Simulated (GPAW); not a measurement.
# Hf: relaxation of cell and atoms with PBEsol

The system is Hf.

```xyz
2
Lattice="3.1967 0.0000 0.0000 -1.5983 2.7684 0.0000 0.0000 0.0000 5.0578" Properties=species:S:1:pos:R:3 pbc="T T T"
Hf    1.5984    0.9228    3.7934
Hf    0.0000    1.8456    1.2645
```

| Property | Result |
| --- | --- |
| Program | GPAW 26.7.0 |
| Task | relaxation of cell and atoms |
| Functional | PBEsol |
| Potentials or basis | PAW data sets generated in the run's folder for this functional |
| Cutoff | 600 eV |
| Basis | pw |
| k mesh | 7 × 7 × 4 |
| Occupations | fermi-dirac, width 0.05 eV |
| Spin | no spin polarisation |
| Maxiter | 150 |
| Optimizer | BFGS |
| Fmax | 0.02 eV/Å |
| Max steps | 60 |
| Convergence | density=1e-05 forces=0.0001 |

```json
{
 "Relaxed volume": "21.76 Å³/atom",
 "Relaxed cell": "a = 3.156 Å, b = 3.156 Å, c = 5.044 Å, α = 90.00°, β = 90.00°, γ = 120.00°",
 "Space group after relaxing (to 0.05 Å)": "P6_3/mmc (No. 194)",
 "Energy gained by relaxing": "7.0 meV/atom",
 "Ionic steps": "5",
 "Pressure after relaxing": "0.0 GPa",
 "Band gap on the k mesh": "none (metal or under the smearing width)"
}
```

Step by step:
| step | energy change (eV) | largest force (eV/Å) | pressure (GPa) | volume (Å³) |
| --- | --- | --- | --- | --- |
| 1 | 0.0000 | 0.0000 | -3.15 | 44.76 |
| 2 | -0.0071 | 0.0000 | -2.14 | 44.34 |
| 3 | -0.0132 | 0.0000 | 0.11 | 43.47 |
| 4 | -0.0133 | 0.0000 | 0.07 | 43.48 |
| 5 | -0.0139 | 0.0001 | -0.02 | 43.51 |

Final structure:
```
CELL_PARAMETERS angstrom
3.15625 0.00000 0.00000
-1.57812 2.73339 0.00000
0.00000 0.00000 5.04360
ATOMIC_POSITIONS crystal
Hf 0.66667 0.33333 0.75000
Hf 0.33333 0.66667 0.25000
```

Levels at points of the mesh, in eV from the Fermi level:
```csv
k point,band 8,band 9,band 10,band 11,band 12,band 13,band 14,band 15,band 16,band 17
"(0.00, 0.00, 0.00)",-30.16,-7.50,-3.87,0.60,1.13,1.13,1.31,1.95,1.95,2.70
"(0.00, 0.00, 0.50)",-30.23,-5.52,-5.52,0.04,0.04,1.03,1.03,1.03,1.03,4.85
```

Wall time 52 s on 1 thread of Intel(R) Xeon(R) Platinum 8488C (Sapphire Rapids), with other jobs on the host, peak memory 0.23 GiB.

Caveat: the real-space grid changes only in steps as the cell moves. Spin-orbit coupling is left out, which matters for the levels of Hf.
